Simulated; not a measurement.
The system is MnPt.

```
Pt Mn
1.0
     2.83000    0.00000    0.00000
     0.00000    2.83000    0.00000
     0.00000    0.00000    3.66000
Pt Mn
1 1
Direct
  0.50000 0.50000 0.50000
  0.00000 0.00000 0.00000
```

A run of the program on this cell left the log below. Logs are shortened: lines on timing, memory, paths and dates and some standing lists are left out, and cuts for length are marked.

```text
Warning: RAYON_NUM_THREADS=2 ignored (pool sized by the plan → 2); use --threads N
Engine: dft, x86_64-unknown-linux-gnu
Pseudopotentials: kind: paw
Pseudopotential: Pt, paw, valence charge 18, recommended cutoff 420 eV (normal), Pt.paw
Pseudopotential: Mn, paw, valence charge 15, recommended cutoff 420 eV (normal), Mn.paw
Functional definition: BLYP
  parameter beta = 0.0042
  parameter a = 0.04918
  parameter b = 0.132
  parameter c = 0.2533
  parameter d = 0.349
  exchange = b88_x(beta = beta)
  correlation = lyp_c(a = a, b = b, c = c, d = d)
Crystal: 2 atoms, lattice volume = 29.313 Å³
Basis set: ecut = 420 eV, 545 PW (Γ), exchange–correlation on 40×40×50 points (8 copies of the dense FFT grid, shifted against one another)
Bands: 23, of which v1, the nominal top of the filled ones, is band 17 counted from 1 (16 counted from 0)
Symmetry: 16 space group operations
Space group: P4/mmm (ITA 123), of the structure as read, at distance tolerance 3.1e-5 Å
Magnetic group: BNS 123.339 (UNI 999), of the structure as read, at distance tolerance 3.1e-5 Å
k-points: 60 of 567
Non-local potential: Pt, projectors of the file, l = 0: 3, l = 1: 2, l = 2: 2, l = 3: 1
Non-local potential: Mn, projectors of the file, l = 0: 3, l = 1: 2, l = 2: 3, l = 3: 1
PAW form: soft (Blöchl's): semilocal exchange-correlation on the pseudo side does not see the compensation charge
PAW frozen core: Pt, regenerated for the run's functional, and the local potential with it (the file was generated under x = pbe(κ = 0.804, μ = 0.2195149727645171), c = pbe(β = 0.06672455060314922))
PAW frozen core: Mn, regenerated for the run's functional, and the local potential with it (the file was generated under x = pbe(κ = 0.804, μ = 0.2195149727645171), c = pbe(β = 0.06672455060314922))
PAW one-centre angular grid: Pt, 590 points (default); XC on 64 Gauss nodes
PAW one-centre angular grid: Mn, 590 points (default); XC on 64 Gauss nodes
Initial density: superposition of atomic densities (chi_scale 0.1, normalization cell)
Starting moments: Σ|m| = 4 μB on 1 of 2 sites
Initial wavefunctions: pseudopotential atomic-orbital guess
Functional: x = b88, c = lyp
SCF iter   1: F=—  HF=-16455.608934 eV  |F-HF|=—  |Δ(HF+E_count)|=         —  Δρ=5.94e-2 (↑3.77e-2 ↓5.94e-2)  dr2=3.54e0  dr2_m=5.90e-2  M=3.907 μB ∫|m|=3.961 μB  β_m=0.30  ethr=3.10e-3  ⟨swp⟩=4.4  Hψ=10169  notcnv=0
[... 122 lines left out ...]
SCF 9 converged in 6 iterations: F = -16455.908292 eV  dr2 = 1.19e-11
relax step   9: F+E_penalty+E_count = -16455.90829182 eV  Δ(F+E_penalty+E_count) = -1.008e-5 eV  max|allowed force component| = 3.274e-29 eV/Å  Δτ_max = 0.0000 Å  P = +0.003 GPa  Ω = 31.998 Å³  stress off target by 6.11e-3 GPa  SCF on the basis re-selected at this cell (its energy is not comparable with the rows above)  (6 SCF iters)
basis re-selected at this cell: Δ(F+E_penalty+E_count) = -1.008e-5 eV, ΔP = -0.001 GPa vs the last step (what re-selecting the basis moved, of the pressure what is left beyond the Pulay correction that the steps carried, after the strain that the cell walked since its last selection, with what the two solves' SCF thresholds leave and, on support functions, any second-order correction that the steps lacked; it is no measure of the basis error at this ecutwfc). This SCF's stress stands 6.11e-3 GPa from its target on what of the cell is left free (relax.cell.stress_tol is 5.00e-2 GPa) and its largest allowed force component is 3.27e-29 eV/Å (relax.f_tol is 1.00e-2 eV/Å): within both
SCF converged after 6 iterations
Magnetization: 4.4743 μB (18.7372 up, 14.2628 down)
Absolute magnetization: 4.5368 μB (∫|ρ↑−ρ↓|, with the PAW one-centre terms)
Spin contamination: 0.0759 ħ² per cell (⟨S²⟩ above its minimum at these occupations)
Per-site moments (μB) at R_I (Å): [(0.43697264140802416, 1.1396924138391054), (3.9388585905219875, 1.1396924138391054)]
Free energy (F): -16455.908292 eV
Harris-Foulkes:  -16455.908292 eV  (|F-HF|=1.46e-11)
Internal energy: -16455.902919 eV  (E = F + TS)
E sigma→0 (E₀):  -16455.905605 eV
Entropy (-TS):   -0.005373 eV (-2.687 meV/atom)
Fermi energy:    17.983180 eV
--- Per-component energies (eV) ---
  E_band       = -413.347129
  E_kinetic    = 938.070374
  E_local      = -3552.555619  (includes V_loc(G=0)·N_el)
  E_nonlocal   = 445.618490
  E_hartree    = 1392.387534
  E_xc         = -368.398599
  E_vxc        = -438.211847  (∫ρ·V_xc dr)
  E_paw        = -10797.570408  (= ΣΔE_a)
  E_vpaw       = -591.043970  (= ΣTr[D̂ρ^β])
  E_aug_tail   = 0.000182  (compensation charges beyond the density's cutoff)
  E_ewald      = -4513.606719
  E_core_change = 0.151845  (= ΣΔE_core)
  E_smearing   = -0.005373  (= −TS)
  E_closure    = -0.000000  (closes the sum)
  Σ components = -16455.908292   (vs F -16455.908292, Δ=0.00e0)
--- Forces (eV/Å), atoms counted from 1 ---
  atom   1  Pt     0.00000000     0.00000000    -0.00000000
  atom   2  Mn    -0.00000000    -0.00000000     0.00000000
  max |Σ_I F_I| component: 6.07e-29 eV/Å
--- Stress (GPa, compression-positive) ---
        0.006113      -0.000000      -0.000000
       -0.000000       0.006113      -0.000000
       -0.000000      -0.000000      -0.003271
  P = ⅓ Tr σ = 0.0030 GPa (0.030 kbar)
--- Relaxed structure (7 steps of the walk, 7 accepted, 2 SCFs on fresh bases) ---
  F+E_penalty+E_count = -16455.90829182 eV   max|allowed force component| = 3.274e-29 eV/Å   (the final SCF, on the basis selected at the relaxed cell)
  cell:  # Å, volume = 31.9975 Å³
    - [3.023603998290324, 3.535403042582819e-34, 0.0]
    - [8.838507606457048e-34, 3.023603998290324, 0.0]
    - [0.0, 0.0, 3.4999854011704197]
  atoms:
    - { symbol: Pt, position: [0.49999999999999994, 0.49999999999999994, 0.5] }
    - { symbol: Mn, position: [-1.8309466778885662e-35, 7.476642514064018e-38, 0.0] }
```

**Question.** What input gives this log?

**Answer.** Relaxation of cell and atoms with BLYP, collinear spin, ferromagnetic start. The files as run (others can give the same):

input.yaml
```yaml
crystal:
  lattice:
    - [2.83, 0.0, 0.0]
    - [0.0, 2.83, 0.0]
    - [0.0, 0.0, 3.66]
  atoms:
    - { symbol: Pt, position: [0.5, 0.5, 0.5] }
    - { symbol: Mn, position: [0.0, 0.0, 0.0], spin: 4.0 }
hamiltonian:
  xc: blyp
  pseudopotentials: { kind: paw }
magnetization:
  spin_polarized: true
kpoints:
  mp_grid: { grid: [9, 9, 7] }
scf:
  occupations: { method: fermi_dirac, width: 0.05 }
output:
  forces: true
  stress: true
relax:
  f_tol: 0.01
  max_steps: 40
  cell: { stress_tol: 0.05 }
```

Potentials or basis: built-in PAW.
Run with:
```console
$ dft run input.yaml --threads 2 --pin off --max-ram 5632MiB --backend cpu --events-out ev --progress --plain --runs-dir out
```

Caveat: the plane-wave basis is chosen anew once the cell has moved, so the energies of steps on either side of that aren't comparable; the PAW data sets come from PBE, with cores solved anew for the run's functional, which leaves a small shift of forces and pressure.

The BLYP cell relaxation behind this (2 atoms in its input) needed 23 s of wall time on 2 threads of Intel Xeon Platinum 8259CL (Skylake/Cascade Lake), with a peak memory of 0.46 GiB. The host was shared, so the time is rough. The program was a development build.
